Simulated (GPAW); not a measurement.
Wanted: an ASE script for a GPAW 26.7.0 run.

- Task: relaxation of cell and atoms
- Functional: PBEsol
- Dispersion: D4
- Potentials or basis: PAW data sets generated in the run's folder for this functional
- Cutoff: 600 eV
- Basis: pw
- k mesh: 5 × 5 × 3
- Occupations: fermi-dirac, width 0.05 eV
- Spin: no spin polarisation
- Maxiter: 150
- Optimizer: BFGS
- Fmax: 0.02 eV/Å
- Max steps: 60
- Convergence: density=1e-05 forces=0.0001

Cd2SeS:

```
CELL_PARAMETERS angstrom
4.29765 0.00000 0.00000
-2.14883 3.72188 0.00000
0.00000 0.00000 7.00787
ATOMIC_POSITIONS crystal
Cd 0.33333 0.66667 0.00964
Cd 0.00000 0.00000 0.49023
Se 0.33333 0.66667 0.62575
S 0.00000 0.00000 0.12238
```

The cell comes from a database or a generator and needn't be the stable form of this composition.

One way to write it, as run:

run.py

```python
from ase import Atoms
from ase.calculators.mixing import SumCalculator
from ase.filters import FrechetCellFilter
from ase.io import write
from ase.optimize import BFGS
from dftd4.ase import DFTD4
from gpaw import GPAW, PW, setup_paths

setup_paths.insert(0, '.')

atoms = Atoms(['Cd', 'Cd', 'Se', 'S'],
              cell=[[4.2976524075, 0.0, 0.0],
                    [-2.1488262038, 3.7218761616, 0.0],
                    [0.0, 0.0, 7.0078730001]],
              scaled_positions=[[0.3333333333, 0.6666666667, 0.009644],
                                [0.0, 0.0, 0.490227],
                                [0.3333333333, 0.6666666667, 0.625746],
                                [0.0, 0.0, 0.122382]],
              pbc=True)

calc = GPAW(mode=PW(600),
            xc='PBEsol',
            kpts={'size': (5, 5, 3), 'gamma': True},
            occupations={'name': 'fermi-dirac', 'width': 0.05},
            nbands=31,
            convergence={'density': 1e-05, 'forces': 0.0001},
            maxiter=150,
            txt='gpaw.txt')
atoms.calc = SumCalculator([calc, DFTD4(method='pbesol')])
opt = BFGS(FrechetCellFilter(atoms), trajectory='relax.traj', logfile='-')
done = opt.run(fmax=0.02, steps=60)
calc.write('gs.gpw')
write('result.traj', atoms)
print('Converged:', done)
print('Cell:', atoms.cell.cellpar().round(4))
print('Volume:', round(atoms.get_volume(), 4))
print(atoms.get_scaled_positions().round(5))
```

Potentials or basis: PAW data sets generated in the run's folder for this functional, pw.

The run is started by

```sh
$ gpaw-setup -f PBEsol Cd S Se
$ OMP_NUM_THREADS=1 python run.py
```

Results of the run:

| Property | Result |
| --- | --- |
| Relaxed volume | 25.78 Å³/atom |
| Relaxed cell | a = 4.179 Å, b = 4.179 Å, c = 6.816 Å, α = 90.00°, β = 90.00°, γ = 120.00° |
| Space group after relaxing (to 0.05 Å) | P3m1 (No. 156) |
| Energy gained by relaxing | 30.7 meV/atom |
| Ionic steps | 7 |
| Pressure after relaxing | 0.0 GPa |
| Largest force after relaxing | 0.018 eV/Å |
| Band gap on the k mesh | 0.71 eV, direct |
| Dispersion energy per atom | -0.193 eV |

Caveat: the real-space grid changes only in steps as the cell moves.

Run time: 95 s on 1 thread of AMD EPYC 9R45 96-Core Processor (Zen 5), on a shared host, peak memory 0.3 GiB.
